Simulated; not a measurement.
The calculation used DFT PBE, scalar-relativistic, plane waves, PAW. Settings: cutoff 420 eV, Γ-centred meshes spaced at most about 0.3 Å⁻¹, and about 0.25 Å⁻¹ or finer for metals (2π included), Gaussian smearing. No spin polarisation in the final relaxations.

All energies are static (0 K, no zero-point motion).

Two forms of SnF₄ were relaxed alike.

1. Space group P3m1 (No. 156), trigonal, a = 3.727 Å, c = 5.859 Å. Sn has 1 F at 1.92 Å, 6 F at 2.18–2.29 Å and 3 F at 2.65 Å; F on its first site has 1 Sn at 1.92 Å and 3 F at 2.44 Å; F on its second site has 3 Sn at 2.18 Å and 6 F at 2.43–2.45 Å; F on its third site is surrounded by 4 F at 2.32–2.45 Å and 3 Sn at 2.65 Å; F on its fourth site is surrounded by 3 Sn at 2.29 Å and 7 F at 2.32–2.44 Å.

2. Space group Im-3m (No. 229), cubic, a = 4.912 Å. Sn is surrounded by 8 F at 2.13 Å; around F lie 2 Sn at 2.13 Å and 6 F at 2.46 Å.

**Question.** Which would you expect to be lower, and how large is the difference?

**Answer.** Cell 2 is lower, by 0.33 eV/atom. Cell 1 has space group P3m1 (No. 156), 14.1 Å³/atom and a gap of 0.44 eV on its mesh; cell 2 has space group Im-3m (No. 229), 11.9 Å³/atom and no gap. Counting F atoms around Sn (those within 1.25 times the shortest such distance or 1.15 times the sum of covalent radii; a plus sign parts nearer from farther groups), cell 1 has Sn 1+6 and cell 2 has Sn 8. Both come from invented guesses. A third cell relaxed alike, in I4/mmm (a cell as deposited in COD), lies 254 meV/atom below the lower of the two.

Weakly bound directions are ill-defined at this level, which has no dispersion term (P3m1), and this can change margins and order among such cells. Kohn–Sham gaps at this level usually fall short of measured ones. The zero gap of Im-3m may come from the functional, which often closes small gaps. Cells relaxed within their symmetry can be saddle points.

Run times: 3 of the runs behind this (PBE cell relaxation; inputs of 5 atoms) took 15 to 48 s of wall time each, on one thread of Arm Neoverse V2. Launch command: `dft run input.yaml --threads 1 --pin off --max-ram 2560MiB --backend cpu --events-out ev --progress --plain --runs-dir out`. The hosts were shared with other jobs. The program was a development build.
